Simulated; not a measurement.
**ZrB2: the effect of functional**

The system is ZrB2.

```xyz
3
Lattice="3.1700 0.0000 0.0000 -1.5850 2.7453 0.0000 0.0000 0.0000 3.5330" Properties=species:S:1:pos:R:3 pbc="T T T"
Zr    0.0000    0.0000    0.0000
B     1.5850    0.9151    1.7665
B     0.0000    1.8302    1.7665
```

Alike in all runs:

```yaml
Program: an electronic-structure code
Task: band structure
Potentials_or_basis: all-electron LAPW, scalar-relativistic
Basis_error_allowed: 0.002 eV/atom
k_mesh: 10 × 10 × 8
Occupations: fermi-dirac, width 0.05 eV
Spin: no spin polarisation
```

```csv
functional,cutoff,pressure (GPa)
PBEsol,255 eV (chosen from the basis error),-4.1
LDA,258 eV (chosen from the basis error),?
r2SCAN,255 eV (chosen from the basis error),0.8
```

Problem. What does the run with functional LDA give?

Solution. Pressure -8.8 GPa.

Runs at the PBE level aren't shown here.

Wall times with 3 atoms in the input: LDA band structure, 2.6 s; PBEsol band structure, 2.6 s; r2SCAN band structure, 2.9 s. They ran on 2 threads of AMD EPYC 9R45 (Zen 5). Each time covers all that its run computed. The hosts were shared, and the program was a development build.
